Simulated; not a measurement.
## GeS: a jump of O

All numbers below come from DFT PBE, scalar-relativistic, plane waves, PAW. Run with 420 eV cutoff, 3×3×2 k-mesh, shifted by half a step, Gaussian smearing of 0.02 eV, no spin polarisation.

In a supercell of 16 host sites, interstitial O hops to an equivalent place, moving 2.04 Å between the relaxed ends. Climbing-image nudged elastic band at fixed cell with images 0 (start) to 6 (end), the path measured over all atoms, converged to 0.05 eV/Å; the order of the saddle wasn't checked, and the small cell leaves errors of about a tenth of an eV. At the top the atom squeezes straight between two others, where symmetry can hold a band on a ridge, so a bent path, such as one by way of a neighbouring hole, may have a much lower barrier.

Command:

```bash
dft run input.yaml --threads 4 --pin off --max-ram 8192MiB --backend cpu --events-out ev --progress --plain --runs-dir out
```

Input:

```yaml
crystal:
  lattice:
    - [0.0, -3.6648200634, -4.458243744]
    - [0.0, -3.6648200634, 4.458243744]
    - [-10.7854111416, 0.0, 0.0]
  atoms:
    - { symbol: Ge, position: [0.2296339945, 0.6518922492, 0.0858347967] }
    - { symbol: Ge, position: [0.7494086715, 0.057462601, 0.1343691785] }
    - { symbol: Ge, position: [0.8107919599, 0.4200452779, 0.8731942187] }
    - { symbol: Ge, position: [0.2692800433, 0.974279903, 0.8343653344] }
    - { symbol: Ge, position: [0.6885945441, 0.553324505, 0.3778284989] }
    - { symbol: Ge, position: [0.2111883189, 0.0452194689, 0.3748722183] }
    - { symbol: Ge, position: [0.2610003608, 0.4540924561, 0.5693950951] }
    - { symbol: Ge, position: [0.799853585, 0.9541922377, 0.6099837858] }
    - { symbol: S, position: [0.1205621553, 0.612230512, 0.3710878536] }
    - { symbol: S, position: [0.6485473513, 0.1242328796, 0.3593748775] }
    - { symbol: S, position: [0.8531563058, 0.3737457117, 0.6472977151] }
    - { symbol: S, position: [0.3713591958, 0.8775256693, 0.6402899987] }
    - { symbol: S, position: [0.1697741668, 0.0694945659, 0.159111631] }
    - { symbol: S, position: [0.6361025737, 0.635313259, 0.1581377553] }
    - { symbol: S, position: [0.8710166657, 0.8736874256, 0.8434415132] }
    - { symbol: S, position: [0.3794378447, 0.3617011052, 0.8489676064] }
    - { symbol: O, position: [0.3944760059, 0.8200271953, 0.9482290218] }
basis:
  ecutwfc: 420
  xc_grid: 2
kpoints:
  mp_grid: { grid: [3, 3, 2], shift: [0.0, 0.0, 0.5] }
hamiltonian:
  xc: pbe
scf:
  occupations: { method: gaussian, width: 0.02 }
output:
  forces: true
neb:
  images: 5
  f_tol: 0.05
  max_iterations: 70
  order_check: false
  final_atoms:
    - { symbol: Ge, position: [0.2307199567, 0.525720097, 0.1656346656] }
    - { symbol: Ge, position: [0.6892080401, 0.0799547221, 0.1268057813] }
    - { symbol: Ge, position: [0.7505913285, 0.442537399, 0.8656308215] }
    - { symbol: Ge, position: [0.2703660055, 0.8481077508, 0.9141652033] }
    - { symbol: Ge, position: [0.700146415, 0.5458077623, 0.3900162142] }
    - { symbol: Ge, position: [0.2389996392, 0.0459075439, 0.4306049049] }
    - { symbol: Ge, position: [0.2888116811, 0.4547805311, 0.6251277817] }
    - { symbol: Ge, position: [0.8114054559, 0.946675495, 0.6221715011] }
    - { symbol: S, position: [0.1286408042, 0.6224743307, 0.3597100013] }
    - { symbol: S, position: [0.6468436942, 0.1262542883, 0.3527022849] }
    - { symbol: S, position: [0.8514526487, 0.3757671204, 0.6406251225] }
    - { symbol: S, position: [0.3794378447, 0.887769488, 0.6289121464] }
    - { symbol: S, position: [0.1205621553, 0.1382988948, 0.1510323936] }
    - { symbol: S, position: [0.6289833343, 0.6263125744, 0.1565584868] }
    - { symbol: S, position: [0.8638974263, 0.864686741, 0.8418622447] }
    - { symbol: S, position: [0.3302258332, 0.4305054341, 0.840888369] }
    - { symbol: O, position: [0.1055239941, 0.6799728047, 1.0517709782] }
```

Course of the band:

```csv
iteration,largest band force (eV/Å),climbing image,energies over image 0 (eV)
1,4.880,none,0.000 0.680 2.093 2.831 2.093 0.680 0.000
2,2.759,none,0.000 0.248 0.886 1.535 0.886 0.248 0.000
3,1.097,none,0.000 0.253 0.722 1.143 0.722 0.253 0.000
4,0.538,none,0.000 0.163 0.562 1.044 0.562 0.163 0.000
5,0.550,none,0.000 0.152 0.525 0.974 0.525 0.152 0.000
6,0.406,3,0.000 0.147 0.503 0.962 0.503 0.147 0.000
7,0.095,3,0.000 0.145 0.484 0.952 0.484 0.145 0.000
8,0.049,3,0.000 0.147 0.479 0.951 0.479 0.147 0.000
```

Final band:

| image | path (Å) | E − E(0) (eV) | O x (Å) | O y (Å) | O z (Å) | force on O (eV/Å) |
| --- | --- | --- | --- | --- | --- | --- |
| 0 | 0.00 | 0.000 | -10.227 | -4.451 | 1.897 | 0.00 |
| 1 | 0.59 | 0.147 | -10.342 | -4.199 | 1.933 | 0.23 |
| 2 | 1.18 | 0.479 | -10.479 | -3.950 | 2.080 | 0.55 |
| 3 | 1.77 | 0.951 | -10.785 | -3.665 | 2.229 | 0.00 |
| 4 | 2.36 | 0.479 | -11.092 | -3.380 | 2.378 | 0.55 |
| 5 | 2.95 | 0.147 | -11.228 | -3.131 | 2.525 | 0.23 |
| 6 | 3.54 | 0.000 | -11.344 | -2.879 | 2.561 | 0.00 |

Barrier 0.95 eV. It took 2.3 min on 4 threads of AMD EPYC 9R45 (Zen 5), on a shared host, peak memory 2.3 GiB.